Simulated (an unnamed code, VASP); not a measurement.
## One calculation of CsH, two programs

File INCAR:

```
SYSTEM = CsH
PREC = Accurate
ENCUT = 520
EDIFF = 1E-8
ISMEAR = -1
SIGMA = 0.03
LREAL = .False.
LASPH = .True.
NELM = 80
ALGO = Normal
ISIF = 2
LWAVE = .False.
LCHARG = .False.
GGA = PE
LEFG = .True.
NBANDS = 12
```

Contents of KPOINTS:

```
Automatic mesh
0
Gamma
  8 8 8
  0 0 0
```

The input POSCAR:

```
CsH
1.0
    0.0000000000      3.1339556611      3.1339556611
    3.1339556611      0.0000000000      3.1339556611
    3.1339556611      3.1339556611      0.0000000000
Cs H
1 1
Direct
    0.0000000000      0.0000000000      0.0000000000
    0.5000000000      0.5000000000      0.5000000000
```

Input for the unnamed code:

```yaml
crystal:
  lattice:
    - [0.0, 3.1339556611, 3.1339556611]
    - [3.1339556611, 0.0, 3.1339556611]
    - [3.1339556611, 3.1339556611, 0.0]
  atoms:
    - { symbol: Cs, position: [0.0, 0.0, 0.0] }
    - { symbol: H, position: [0.5, 0.5, 0.5] }
kpoints:
  mp_grid: { grid: [8, 8, 8] }
scf:
  occupations: { method: fermi_dirac, width: 0.03 }
hamiltonian:
  xc: pbe
  pseudopotentials: { kind: all_electron, datasets: crystal }
output:
  forces: true
  stress: true
  eigenvalues: true
  efg: { contact_densities: true }
```

Change from the starting cell: volume scaled by 0.95, crystal datasets.

Alike in both runs: task electric field gradients; functional PBE; k mesh 8 × 8 × 8; occupations fermi-dirac, width 0.03 eV; no spin polarisation.

|  | VASP | unnamed code |
| --- | --- | --- |
| version | VASP 6.6.1 | unnamed code |
| potentials or method | VASP PAW PBE potentials, release 64 (Cs_sv, H) | all-electron PAW with datasets made for the crystal, scalar-relativistic |
| plane-wave cutoff (eV) | 520 | see its input |

|  | VASP | unnamed code | unnamed code less VASP |
| --- | --- | --- | --- |
| gap on the k mesh at the Fermi level (eV) | 2.25 | 2.27 | +0.019 |
| pressure (GPa) | 0.9 | 0.8 | -0.03 |
| Vzz of the field gradient on the site that differs most (V/Å²) | 0.0 | 0.0 | 0.00 |

The unnamed code ran all-electron here, so the differences hold the error of VASP's frozen core and of both bases. The unnamed code warned: «gradients_without_spin_orbit».

Caveats: spin-orbit coupling is left out, which moves the levels of the heavy elements. A k mesh can miss the band edges.

Run times:

|  | unnamed code | VASP |
| --- | --- | --- |
| wall time | 3 s | not given |
| run on | 1 thread | 1 core |
| processor | Arm Neoverse V1 | AMD EPYC 9R45 (Zen 5) |
| launch command | `dft run input.yaml --threads 1 --pin off --max-ram 2048MiB --backend cpu --events-out ev --progress --plain --runs-dir out` | `mpirun -np 1 vasp_std > vasp.out` |

Each time is that of a single run on a host shared with other jobs, which can slow it. A run may also have computed things that aren't shown. The unnamed code was a development build.
